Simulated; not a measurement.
# TaRu (P4/mmm): notebook

The runs below take TaRu through band structure, with PBEsol.

Program: an electronic-structure code. These are calculated values, not measurements. Logs are shortened: lines on timing, memory, paths and dates and some standing lists are left out, and cuts for length are marked.

## 1. Starting point

The structure is tetragonal, space group P4/mmm (No. 123). Conventional cell: a = 3.053 Å, b = 3.053 Å, c = 3.389 Å, α = 90.00°, β = 90.00°, γ = 90.00°. Ta (site symmetry 4/mmm) is surrounded by 8 Ru at 2.74 Å and 4 Ta at 3.05 Å. Ru (site symmetry 4/mmm) has 8 Ta at 2.74 Å and 4 Ru at 3.05 Å as nearest neighbours.

## 2. Band structure, PBEsol

input.yaml reads:

```yaml
crystal:
  lattice:
    - [3.053, 0.0, 0.0]
    - [0.0, 3.053, 0.0]
    - [0.0, 0.0, 3.389]
  atoms:
    - { symbol: Ta, position: [0.5, 0.5, 0.5] }
    - { symbol: Ru, position: [0.0, 0.0, 0.0] }
kpoints:
  mp_grid: { grid: [9, 9, 8] }
  band_path:
    path:
      - [0.0, 0.0, 0.0]
      - [0.0, 0.5, 0.0]
      - [0.5, 0.5, 0.0]
      - [0.0, 0.0, 0.0]
      - [0.0, 0.0, 0.5]
      - [0.0, 0.5, 0.5]
      - [0.5, 0.5, 0.5]
      - [0.0, 0.0, 0.5]
    npoints: 10
scf:
  occupations: { method: fermi_dirac, width: 0.05 }
hamiltonian:
  xc: pbesol
  pseudopotentials: { kind: all_electron, lapw: { basis_error: 0.001 } }
output:
  forces: true
  stress: true
  eigenvalues: true
```

Potentials or basis: all-electron LAPW, scalar-relativistic.

Command:

```console
$ dft run input.yaml --threads 1 --pin off --max-ram 3072MiB --backend cpu --events-out ev --progress --plain --runs-dir out
```

Standard output:

```text
Warning: RAYON_NUM_THREADS=1 ignored (pool sized by the plan → 1); use --threads N
LAPW: plane waves up to 8.487 Å⁻¹, error target 1.0e-3 eV per atom; small_component_spin mean_spin; Ru in spheres of 1.339 Å, 26 of its electrons in bands, Dirac shells []; Ta in spheres of 1.405 Å, 43 of its electrons in bands, Dirac shells [] (how accurate: hamiltonian.pseudopotentials.lapw.basis_error, Limitations)
Engine: dft, aarch64-unknown-linux-gnu
Pseudopotentials: kind: all_electron
Pseudopotential: Ta, LAPW, valence charge 43, lapw/all_electron/scalar/gaussian/Ta, Koelling and Harmon's equation, gaussian nucleus
Pseudopotential: Ru, LAPW, valence charge 26, lapw/all_electron/scalar/gaussian/Ru, Koelling and Harmon's equation, gaussian nucleus
Functional definition: PBEsol
  exchange = pbesol_x
  correlation = pbesol_c
Crystal: 2 atoms, lattice volume = 31.588 Å³
Basis set: ecut = 274.44947146300166 eV, 329 PW (Γ), exchange–correlation at level 2
Bands: 42, of which v1, the nominal top of the filled ones, is band 35 counted from 1 (34 counted from 0)
Symmetry: 16 space group operations
Space group: P4/mmm (ITA 123), of the structure as read, at distance tolerance 3.2e-5 Å
k-points: 75 of 648
Non-local potential: Ta, projectors of the file, none
Non-local potential: Ru, projectors of the file, none
Initial density: superposition of atomic densities (chi_scale 0.1, normalization cell, long waves kept (reshape's long-wave potential 0.00 eV rms))
Initial wavefunctions: plane waves of lowest kinetic energy (no species holds an atomic orbital)
Functional: x = pbesol(κ = 0.804, μ = 0.12345679012345678), c = pbesol(β = 0.046)
iter 1 solved again at ethr=1.60e-3 eV; its pass at ethr=1.00e-1 eV (dr2=1.11e0 eV) is discarded
SCF iter   1: F=—  HF=-547678.021519 eV  |F-HF|=—  |Δ(HF+E_count)|=         —  Δρ=5.76e-2  dr2=1.11e0  ethr=1.60e-3  ⟨swp⟩=2.0  Hψ=19256  notcnv=0
preconditioner: auto → Kerker (q_TF=auto, 3.108 Å⁻¹)  [metal: Δε(μ)=0.009 eV  Ē_g=21.037 eV  σ=0.050 eV  W_gap=0.04  n_scr=18 (ndim 8)  ℏωp=38.0 eV  f_vac=0.000  D(μ)=2.14/eV (n_scr^D=26)]
SCF iter   2: F=—  HF=-547678.317352 eV  |F-HF|=—  |Δ(HF+E_count)|=   2.96e-1  Δρ=7.91e-2  dr2=3.78e0  ethr=1.60e-3  ⟨swp⟩=2.5  Hψ=9607  notcnv=0
SCF iter   3: F=—  HF=-547677.070469 eV  |F-HF|=—  |Δ(HF+E_count)|=    1.25e0  Δρ=2.56e-2  dr2=3.24e-1  ethr=1.60e-3  ⟨swp⟩=2.0  Hψ=8851  notcnv=0
iter 4 solved again at ethr=3.14e-5 eV; its pass at ethr=4.70e-4 eV (dr2=2.16e-2 eV) is discarded
SCF iter   4: F=—  HF=-547676.978933 eV  |F-HF|=—  |Δ(HF+E_count)|=   9.15e-2  Δρ=7.13e-3  dr2=2.16e-2  ethr=3.14e-5  ⟨swp⟩=2.0  Hψ=15702  notcnv=0
SCF iter   5: F=—  HF=-547676.967888 eV  |F-HF|=—  |Δ(HF+E_count)|=         —  Δρ=5.22e-3  dr2=7.98e-3  ethr=3.14e-5  ⟨swp⟩=2.0  Hψ=9309  notcnv=0
the basis was enlarged: its passes take 411.7 KiB over the memory plan, 1 of 1 planned eigensolver slots
SCF iter   6: F=—  HF=-547676.972021 eV  |F-HF|=—  |Δ(HF+E_count)|=   4.13e-3  Δρ=3.64e-3  dr2=4.90e-3  ethr=1.16e-5  ⟨swp⟩=2.0  Hψ=9287  notcnv=0
SCF iter   7: F=—  HF=-547676.969170 eV  |F-HF|=—  |Δ(HF+E_count)|=   2.85e-3  Δρ=2.48e-3  dr2=3.17e-3  ethr=7.11e-6  ⟨swp⟩=2.0  Hψ=8918  notcnv=0
SCF iter   8: F=—  HF=-547676.967955 eV  |F-HF|=—  |Δ(HF+E_count)|=   1.22e-3  Δρ=4.44e-4  dr2=3.96e-5  ethr=4.60e-6  ⟨swp⟩=2.0  Hψ=9039  notcnv=0
SCF iter   9: F=—  HF=-547676.967946 eV  |F-HF|=—  |Δ(HF+E_count)|=   8.10e-6  Δρ=1.64e-4  dr2=7.75e-6  ethr=5.74e-8  ⟨swp⟩=2.0  Hψ=9307  notcnv=0
SCF iter  10: F=—  HF=-547676.967948 eV  |F-HF|=—  |Δ(HF+E_count)|=   1.74e-6  Δρ=1.35e-4  dr2=1.13e-5  ethr=1.12e-8  ⟨swp⟩=2.0  Hψ=9307  notcnv=0  recentre
SCF iter  11: F=—  HF=-547676.967946 eV  |F-HF|=—  |Δ(HF+E_count)|=   2.63e-6  Δρ=2.38e-5  dr2=3.16e-7  ethr=1.12e-8  ⟨swp⟩=2.0  Hψ=9307  notcnv=0
SCF iter  12: F=-547676.967945 eV  HF=-547676.967946 eV  |F-HF|=5.55e-8  |Δ(HF+E_count)|=   8.03e-9  Δρ=1.05e-5  dr2=6.02e-8  ethr=4.58e-10  ⟨swp⟩=2.0  Hψ=9307  notcnv=0
SCF 1 converged in 12 iterations: F = -547676.967945 eV  dr2 = 6.02e-8
NSCF: frozen V_eff on 71 k-points
SCF converged after 12 iterations
Free energy (F): -547676.967945 eV
Harris-Foulkes:  -547676.967946 eV  (|F-HF|=5.55e-8)
Internal energy: -547676.946802 eV  (E = F + TS)
E sigma→0 (E₀):  -547676.957374 eV
Entropy (-TS):   -0.021143 eV (-10.572 meV/atom)
Fermi energy:    25.799793 eV
--- Per-component energies (eV) ---
  E_band       = -6536.850041
  E_kinetic    = 601888.269957
  E_xc         = -12074.888824
  E_electrostatic = -1137490.327935  (all electrons and nuclei)
  E_smearing   = -0.021143  (= −TS)
  E_closure    = 0.000000  (closes the sum)
  E_atoms      = -547655.755643  (free atoms, spherical and without spin; not in F)
  Σ components = -547676.967945   (vs F -547676.967945, Δ=0.00e0)
  Basis errors (estimates in eV, not in F): energy 2.6e-4 per atom: plane waves 2.2e-4 (1.1e-4 summed), levels above the bands 8.1e-91, relativity 3.6e-8, radial functions 4.0e-5, core shells 9.8e-7; eigenvalues (radial functions only) 4.3e-6; not estimated: angular momenta, meshes, grids; target (lapw.basis_error) 1.0e-3; muffin-tin radii Ru 1.339 Å, Ta 1.405 Å
--- Forces (eV/Å), atoms counted from 1 ---
  atom   1  Ta     0.00000000    -0.00000000     0.00000000
  atom   2  Ru    -0.00000000     0.00000000     0.00000000
  max |Σ_I F_I| component: 5.32e-30 eV/Å
--- Stress (GPa, compression-positive) ---
       -5.270304       0.000000       0.000000
        0.000000      -5.270304       0.000000
        0.000000       0.000000      -4.352651
  P = ⅓ Tr σ = -4.9644 GPa (-49.644 kbar)
--- Band table (eV; the first three rows and the last of 75) ---
  k-point 0: bands = ["-369.5433", "-369.5433", "-369.5422", "-244.0054", "-243.9977", "-243.9730", "-243.9730", "-243.9476", "-191.3330", "-191.3249", "-191.3229", "-191.3136", "-191.3136", "-47.0965", "-42.5733", "-17.1263", "-17.0716", "-17.0716", "-9.0019", "-8.8664", "-8.8664", "5.6009", "5.6016", "5.6016", "5.6106", "5.6176", "5.6176", "5.6202", "17.0756", "19.8993", "20.1240", "23.4019", "23.4019", "24.2610", "26.2122", "27.5525", "30.1068", "30.2194", "30.2194", "32.2351", "35.0378", "35.0378"]
  k-point 1: bands = ["-369.5433", "-369.5433", "-369.5422", "-244.0054", "-243.9977", "-243.9730", "-243.9730", "-243.9476", "-191.3330", "-191.3249", "-191.3229", "-191.3136", "-191.3136", "-47.0957", "-42.5732", "-17.1312", "-17.0698", "-17.0698", "-9.0316", "-8.8681", "-8.8681", "5.5991", "5.6019", "5.6019", "5.6100", "5.6179", "5.6179", "5.6198", "17.3768", "20.1033", "20.2740", "23.4483", "23.4483", "24.3437", "25.8582", "27.5019", "29.4351", "29.4351", "29.9302", "31.4152", "36.1549", "36.1549"]
  k-point 2: bands = ["-369.5433", "-369.5433", "-369.5422", "-244.0054", "-243.9977", "-243.9730", "-243.9730", "-243.9476", "-191.3330", "-191.3249", "-191.3229", "-191.3136", "-191.3136", "-47.0939", "-42.5730", "-17.1430", "-17.0656", "-17.0656", "-9.1026", "-8.8722", "-8.8722", "5.5948", "5.6023", "5.6023", "5.6084", "5.6188", "5.6189", "5.6189", "18.2193", "20.6045", "20.7108", "23.5936", "23.5936", "24.5625", "24.9705", "27.1725", "28.0934", "28.0934", "29.4931", "29.9318", "38.4680", "38.4680"]
  k-point 74: bands = ["-369.5433", "-369.5433", "-369.5422", "-244.0054", "-243.9977", "-243.9730", "-243.9730", "-243.9476", "-191.3330", "-191.3249", "-191.3229", "-191.3136", "-191.3136", "-47.0686", "-42.5291", "-17.2019", "-17.2005", "-17.1346", "-9.2645", "-9.2615", "-9.1085", "5.5972", "5.5973", "5.6032", "5.6093", "5.6133", "5.6135", "5.6317", "21.9100", "22.0856", "22.3428", "22.8029", "23.1121", "23.1429", "25.3842", "26.1491", "29.4615", "30.5441", "33.5586", "33.6233", "35.4853", "35.7905"]
```

It took 54 s on 1 thread of Arm Neoverse V1, shared host; peak memory 0.47 GiB.

What came out:

```
Free energy             : -547676.9679 eV
Pressure                : -5.0 GPa
Band gap along the path : none (metal or under the smearing width)
```

Levels at the corners of the path, in eV from the Fermi level:
| point | band 31 | band 32 | band 33 | band 34 | band 35 | band 36 | band 37 | band 38 | band 39 | band 40 |
| --- | --- | --- | --- | --- | --- | --- | --- | --- | --- | --- |
| Γ | -5.68 | -2.40 | -2.40 | -1.54 | 0.41 | 1.75 | 4.31 | 4.42 | 4.42 | 6.44 |
| X | -3.61 | -2.62 | -2.09 | -2.02 | -1.24 | -0.70 | 0.44 | 1.63 | 2.41 | 5.54 |
| M | -4.59 | -4.59 | 0.23 | 1.09 | 1.32 | 1.32 | 2.94 | 4.64 | 4.64 | 5.04 |
| Γ | -5.68 | -2.40 | -2.40 | -1.54 | 0.41 | 1.75 | 4.31 | 4.42 | 4.42 | 6.44 |
| Z | -3.93 | -2.55 | -1.85 | -1.85 | -0.86 | 0.00 | 0.77 | 0.77 | 3.03 | 3.03 |
| R | -3.50 | -3.48 | -0.88 | 0.51 | 0.52 | 0.59 | 1.05 | 4.23 | 4.30 | 4.72 |
| A | -3.45 | -3.26 | -2.60 | -2.60 | -0.39 | 0.27 | 3.72 | 5.13 | 7.50 | 8.56 |
| Z | -3.93 | -2.55 | -1.85 | -1.85 | -0.86 | 0.00 | 0.77 | 0.77 | 3.03 | 3.03 |

Caveat: spin-orbit coupling is left out, which moves the levels of the heavy elements.

## 3. Band structure, PBEsol

Changes to input.yaml since step 2:

```diff
@@ -25,3 +25,6 @@
   xc: pbesol
-  pseudopotentials: { kind: all_electron, lapw: { basis_error: 0.001 } }
+  pseudopotentials:
+    kind: all_electron
+    lapw: { basis_error: 0.001 }
+    relativity: none
 output:
```

Potentials or basis: all-electron LAPW, non-relativistic.

Command:

```console
$ dft run input.yaml --threads 1 --pin off --max-ram 3072MiB --backend cpu --events-out ev --progress --plain --runs-dir out
```

Run time: 55 s. Hardware: 1 thread of Arm Neoverse V1, shared host; peak memory 0.46 GiB.

Results (log left out):

| Quantity | Value |
| --- | --- |
| Free energy | -523580.2750 eV |
| Pressure | 4.8 GPa |
| Band gap along the path | none (metal or under the smearing width) |

Levels at the corners of the path, in eV from the Fermi level:
| point | band 33 | band 34 | band 35 | band 36 | band 37 | band 38 |
| --- | --- | --- | --- | --- | --- | --- |
| Γ | -2.44 | -1.56 | 0.24 | 1.55 | 3.92 | 4.06 |
| X | -2.26 | -1.92 | -1.24 | -0.85 | 0.21 | 2.05 |
| M | 0.23 | 1.09 | 2.29 | 2.29 | 2.67 | 4.33 |
| Γ | -2.44 | -1.56 | 0.24 | 1.55 | 3.92 | 4.06 |
| Z | -1.75 | -1.75 | -0.85 | 0.48 | 0.56 | 0.56 |
| R | -0.87 | 0.54 | 0.82 | 1.41 | 1.56 | 3.82 |
| A | -2.58 | -2.58 | -0.40 | 0.27 | 3.46 | 4.65 |
| Z | -1.75 | -1.75 | -0.85 | 0.48 | 0.56 | 0.56 |

Caveat: relativity is left out, which matters for the heavier elements; spin-orbit coupling is left out, which moves the levels of the heavy elements.
